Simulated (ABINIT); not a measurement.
# BaO (Fm-3m) in ABINIT: a series of runs

Aim: see how the results for BaO move with the level of theory and the settings. Levels: PBE, HSE06, PBE0. Tasks: single point.

All numbers are computed with ABINIT 10.8.3 (patched build); they aren't measurements. Logs are shortened: lines on timing, memory, paths and dates and some standing lists are left out, and cuts for length are marked. The log counts tension as positive stress, the text compression.

**1. The crystal as given**

Symmetry: Fm-3m, No. 225, cubic system. Conventional cell: a = 5.500 Å, b = 5.500 Å, c = 5.500 Å, α = 90.00°, β = 90.00°, γ = 90.00°. Ba (site symmetry m-3m) is surrounded by 6 O at 2.75 Å. O (site symmetry m-3m) has 6 Ba at 2.75 Å as nearest neighbours.

**2. Single point, PBE**

Input file run.abi:

```
# Pseudopotentials
pp_dirpath "./"
pseudos "Ba.upf, O.upf"

# Structure
acell 7.3493098652 7.3493098652 7.3493098652
rprim
     0.0000000000     0.7071067812     0.7071067812
     0.7071067812     0.0000000000     0.7071067812
     0.7071067812     0.7071067812     0.0000000000
ntypat 2
znucl 56 8
natom 2
typat 1 2
xred
     0.0000000000     0.0000000000     0.0000000000
     0.5000000000     0.5000000000     0.5000000000

# Plane-wave basis
ecut 35.0

# k points
kptopt 1
ngkpt 6 6 6
nshiftk 1
shiftk 0.0 0.0 0.0

# Exchange and correlation
ixc 11

# Bands and occupations
nband 10
occopt 1

# SCF cycle
nstep 100
tolvrs 1.0e-10
diemac 6.0

# Output
iomode 3
prtwf 0
prtden 0
prteig 0
prtebands 0
enunit 1
```

Potentials or basis: PseudoDojo NC SR PBE v0.4.1 standard.

On the command line:

```console
$ mpirun --bind-to none -np 8 abinit run.abi > log 2>&1
```

run.abo:

```text
.Version 10.8.3 of ABINIT
 Symmetries : space group Fm -3 m (#225); Bravais cF (face-center cubic)
================================================================================
 Values of the parameters that define the memory need of the present run
     intxc =       0    ionmov =       0      iscf =       7    lmnmax =       6
     lnmax =       6     mgfft =      40  mpssoang =       3    mqgrid =    3001
     natom =       2  nloc_mem =       1    nspden =       1   nspinor =       1
    nsppol =       1      nsym =      48    n1xccc =    2501    ntypat =       2
    occopt =       1   xclevel =       2
       mpw =        2798          nfft =       64000          nkpt =          16
================================================================================
================================================================================

--------------------------------------------------------------------------------
------------- Echo of variables that govern the present computation ------------
--------------------------------------------------------------------------------
 -outvars: echo values of preprocessed input variables --------
            acell      7.3493098652E+00  7.3493098652E+00  7.3493098652E+00 Bohr
              amu      1.37327000E+02  1.59994000E+01
           diemac      6.00000000E+00
             ecut      3.50000000E+01 Hartree
           enunit           1
              ixc          11
         kptrlatt        6    0    0      0    6    0      0    0    6
          kptrlen      4.40958592E+01
            natom           2
            nband          10
            ngfft          40      40      40
             nkpt          16
            nstep         100
             nsym          48
           ntypat           2
           prtden           0
        prtebands           0
           prteig           0
            prtwf           0
            rprim      0.0000000000E+00  7.0710678120E-01  7.0710678120E-01
                       7.0710678120E-01  0.0000000000E+00  7.0710678120E-01
                       7.0710678120E-01  7.0710678120E-01  0.0000000000E+00
          spgroup         225
           tolvrs      1.00000000E-10
            typat      1  2
           xangst      0.0000000000E+00  0.0000000000E+00  0.0000000000E+00
                       2.7499999982E+00  2.7499999982E+00  2.7499999982E+00
            xcart      0.0000000000E+00  0.0000000000E+00  0.0000000000E+00
                       5.1967468428E+00  5.1967468428E+00  5.1967468428E+00
             xred      0.0000000000E+00  0.0000000000E+00  0.0000000000E+00
                       5.0000000000E-01  5.0000000000E-01  5.0000000000E-01
            znucl       56.00000    8.00000

================================================================================

 chkinp: Checking input parameters for consistency.

================================================================================
== DATASET  1 ==================================================================

--- !DatasetInfo
iteration_state: {dtset: 1, }
dimensions: {natom: 2, nkpt: 16, mband: 10, nsppol: 1, nspinor: 1, nspden: 1, mpw: 2798, }
cutoff_energies: {ecut:  35.0, pawecutdg:  -1.0, }
electrons: {nelect:   1.60000000E+01, charge:   0.00000000E+00, occopt:   1.00000000E+00, tsmear:   1.00000000E-02, }
meta: {optdriver: 0, ionmov: 0, optcell: 0, iscf: 7, paral_kgb: 0, }
...

 Exchange-correlation functional for the present dataset will be:
  GGA: Perdew-Burke-Ernzerhof functional - ixc=11
  J.P.Perdew, K.Burke, M.Ernzerhof, PRL 77, 3865 (1996)

 Real(R)+Recip(G) space primitive vectors, cartesian coordinates (Bohr,Bohr^-1):
 R(1)=  0.0000000  5.1967468  5.1967468  G(1)= -0.0962140  0.0962140  0.0962140
 R(2)=  5.1967468  0.0000000  5.1967468  G(2)=  0.0962140 -0.0962140  0.0962140
 R(3)=  5.1967468  5.1967468  0.0000000  G(3)=  0.0962140  0.0962140 -0.0962140
 Unit cell volume ucvol=  2.8068854E+02 bohr^3
 Angles (23,13,12)=  6.00000000E+01  6.00000000E+01  6.00000000E+01 degrees

 getcut: wavevector=  0.0000  0.0000  0.0000  ngfft=  40  40  40
         ecut(hartree)=     35.000   => boxcut(ratio)=   2.04369

--- Pseudopotential description ------------------------------------------------
- pspini: atom type   1  psp file is ./Ba.upf
12 -101130 2 -1 1958                          pspcod,pspxc,lmax,lloc,mmax
     nproj     2     2     2

- pspini: atom type   2  psp file is ./O.upf
12 -101130 2 -1 936                           pspcod,pspxc,lmax,lloc,mmax
     nproj     2     2     1

   5.27151310E+02                                ecore*ucvol(ha*bohr**3)
--------------------------------------------------------------------------------

================================================================================

--- !BeginCycle
iteration_state: {dtset: 1, }
solver: {iscf: 7, nstep: 100, nline: 4, wfoptalg: 0, }
tolerances: {tolvrs: 1.00E-10, }
...

     iter   Etot(hartree)      deltaE(h)  residm     vres2
 ETOT  1  -44.498723746624    -4.450E+01 1.079E-01 1.052E+03
 ETOT  2  -43.626952387286     8.718E-01 1.667E-02 4.420E+03
 ETOT  3  -44.688710491146    -1.062E+00 1.606E-02 1.624E+02
 ETOT  4  -44.728220258881    -3.951E-02 3.205E-03 4.469E+00
 ETOT  5  -44.726010798709     2.209E-03 7.821E-04 1.307E+01
 ETOT  6  -44.728694600906    -2.684E-03 7.552E-04 8.697E-01
 ETOT  7  -44.728844235480    -1.496E-04 4.809E-05 1.964E-01
 ETOT  8  -44.728885968031    -4.173E-05 7.402E-05 1.173E-03
 ETOT  9  -44.728886128331    -1.603E-07 4.258E-06 1.340E-05
 ETOT 10  -44.728886130231    -1.900E-09 7.525E-06 3.627E-06
 ETOT 11  -44.728886131334    -1.102E-09 1.038E-06 3.156E-09
 ETOT 12  -44.728886131335    -1.307E-12 8.013E-07 6.362E-10
 ETOT 13  -44.728886131335    -7.816E-14 2.018E-06 1.323E-11

 At SCF step   13       vres2   =  1.32E-11 < tolvrs=  1.00E-10 =>converged.

 Cartesian components of stress tensor (hartree/bohr^3)
  sigma(1 1)= -1.06845967E-04  sigma(3 2)=  0.00000000E+00
  sigma(2 2)= -1.06845967E-04  sigma(3 1)=  0.00000000E+00
  sigma(3 3)= -1.06845967E-04  sigma(2 1)=  0.00000000E+00

--- !ResultsGS
iteration_state: {dtset: 1, }
comment   : Summary of ground state results
lattice_vectors:
- [  0.0000000,   5.1967468,   5.1967468, ]
- [  5.1967468,   0.0000000,   5.1967468, ]
- [  5.1967468,   5.1967468,   0.0000000, ]
lattice_lengths: [   7.34931,    7.34931,    7.34931, ]
lattice_angles: [ 60.000,  60.000,  60.000, ] # degrees, (23, 13, 12)
lattice_volume:   2.8068854E+02
convergence: {deltae: -7.816E-14, res2:  1.323E-11, residm:  2.018E-06, diffor: null, }
etotal    :  -4.47288861E+01
entropy   :   0.00000000E+00
fermie    :   2.12210910E-01
cartesian_stress_tensor: # hartree/bohr^3
- [ -1.06845967E-04,   0.00000000E+00,   0.00000000E+00, ]
- [  0.00000000E+00,  -1.06845967E-04,   0.00000000E+00, ]
- [  0.00000000E+00,   0.00000000E+00,  -1.06845967E-04, ]
pressure_GPa:   3.1435E+00
xred      :
- [  0.0000E+00,   0.0000E+00,   0.0000E+00, Ba]
- [  5.0000E-01,   5.0000E-01,   5.0000E-01,  O]
cartesian_forces: # hartree/bohr
- [ -0.00000000E+00,  -0.00000000E+00,  -0.00000000E+00, ]
- [ -0.00000000E+00,  -0.00000000E+00,  -0.00000000E+00, ]
force_length_stats: {min:   0.00000000E+00, max:   0.00000000E+00, mean:   0.00000000E+00, }
...

 Integrated electronic density in atomic spheres:
 ------------------------------------------------
 Atom  Sphere_radius  Integrated_density
    1        2.00000          5.29928959
    2        2.00000          6.07993147
================================================================================

 ----iterations are completed or convergence reached----

 Mean square residual over all n,k,spin=   13.161E-09; max=  20.182E-07
 reduced coordinates (array xred) for    2 atoms
       0.000000000000      0.000000000000      0.000000000000
       0.500000000000      0.500000000000      0.500000000000
 rms dE/dt=  0.0000E+00; max dE/dt=  0.0000E+00; dE/dt below (all hartree)
    1       0.000000000000      0.000000000000      0.000000000000
    2       0.000000000000      0.000000000000      0.000000000000

 cartesian coordinates (angstrom) at end:
    1      0.00000000000000     0.00000000000000     0.00000000000000
    2      2.74999999818840     2.74999999818840     2.74999999818840

 cartesian forces (hartree/bohr) at end:
    1     -0.00000000000000    -0.00000000000000    -0.00000000000000
    2     -0.00000000000000    -0.00000000000000    -0.00000000000000
 frms,max,avg= 0.0000000E+00 0.0000000E+00   0.000E+00  0.000E+00  0.000E+00 h/b

 cartesian forces (eV/Angstrom) at end:
    1     -0.00000000000000    -0.00000000000000    -0.00000000000000
    2     -0.00000000000000    -0.00000000000000    -0.00000000000000
 frms,max,avg= 0.0000000E+00 0.0000000E+00   0.000E+00  0.000E+00  0.000E+00 e/A
 length scales=  7.349309865200  7.349309865200  7.349309865200 bohr
              =  3.889087293890  3.889087293890  3.889087293890 angstroms
 Fermi (or HOMO) energy (eV) =   5.77455   Average Vxc (eV)=  -9.95174
 Eigenvalues (   eV  ) for nkpt=  16  k points:
 kpt#   1, nband= 10, wtk=  0.00463, kpt=  0.0000  0.0000  0.0000 (reduced coord)
 -20.13101   -9.26204   -4.58800   -4.58800   -4.58800    5.33561    5.33561    5.33561
   9.43226   10.47579
 prteigrs : prtvol=0 or 1, do not print more k-points.

--- !EnergyTerms
iteration_state     : {dtset: 1, }
comment             : Components of total free energy in Hartree
kinetic             :  1.75920642961753E+01
hartree             :  7.14965087536742E+00
xc                  : -1.09332869853263E+01
Ewald energy        : -3.62875665813371E+01
psp_core            :  1.87806496906867E+00
local_psp           : -2.50870805530059E+01
non_local_psp       :  9.59267847722981E-01
total_energy        : -4.47288861313350E+01
total_energy_eV     : -1.21713499687226E+03
band_energy         : -2.22554106220804E+00
...

 Cartesian components of stress tensor (hartree/bohr^3)
  sigma(1 1)= -1.06845967E-04  sigma(3 2)=  0.00000000E+00
  sigma(2 2)= -1.06845967E-04  sigma(3 1)=  0.00000000E+00
  sigma(3 3)= -1.06845967E-04  sigma(2 1)=  0.00000000E+00

-Cartesian components of stress tensor (GPa)         [Pressure=  3.1435E+00 GPa]
- sigma(1 1)= -3.14351689E+00  sigma(3 2)=  0.00000000E+00
- sigma(2 2)= -3.14351689E+00  sigma(3 1)=  0.00000000E+00
- sigma(3 3)= -3.14351689E+00  sigma(2 1)=  0.00000000E+00

== END DATASET(S) ==============================================================
================================================================================

 -outvars: echo values of variables after computation  --------
            acell      7.3493098652E+00  7.3493098652E+00  7.3493098652E+00 Bohr
           etotal     -4.4728886131E+01
            fcart     -0.0000000000E+00 -0.0000000000E+00 -0.0000000000E+00
                      -0.0000000000E+00 -0.0000000000E+00 -0.0000000000E+00
            rprim      0.0000000000E+00  7.0710678120E-01  7.0710678120E-01
                       7.0710678120E-01  0.0000000000E+00  7.0710678120E-01
                       7.0710678120E-01  7.0710678120E-01  0.0000000000E+00
           strten     -1.0684596736E-04 -1.0684596736E-04 -1.0684596736E-04
                       0.0000000000E+00  0.0000000000E+00  0.0000000000E+00
           xangst      0.0000000000E+00  0.0000000000E+00  0.0000000000E+00
                       2.7499999982E+00  2.7499999982E+00  2.7499999982E+00
             xred      0.0000000000E+00  0.0000000000E+00  0.0000000000E+00
                       5.0000000000E-01  5.0000000000E-01  5.0000000000E-01
 Calculation completed.
```

Run time: 3.5 s. Hardware: 8 MPI ranks of Arm Neoverse V2, shared host; peak memory 0.56 GiB.

Results:

```yaml
Free_energy: -1217.1350 eV
Band_gap_on_the_k_mesh: 1.94 eV, direct
Valence_electrons_inside_the_program's_atomic_spheres: Ba 5.30; O 6.08
```

Levels at points of the mesh, in eV from the valence-band top:
```csv
k point,band 5,band 6,band 7,band 8,band 9,band 10
"(0.00, 0.00, 0.00)",-10.36,-0.44,-0.44,-0.44,3.66,4.70
"(0.50, 0.00, 0.00)",-10.49,-2.06,-1.57,-1.57,4.96,7.24
"(0.50, 0.50, 0.00)",-10.98,-0.21,-0.21,0.00,1.94,6.08
```

Caveat: the cutoff is too short for stress, so the log's stress isn't used; this set's barium file shifts pressures by 1 GPa against other sets; this release of the barium file is off; spin-orbit coupling is left out, which moves the levels of the heavy elements. A k mesh can miss the band edges.

(Continued in part 2 of 2.)
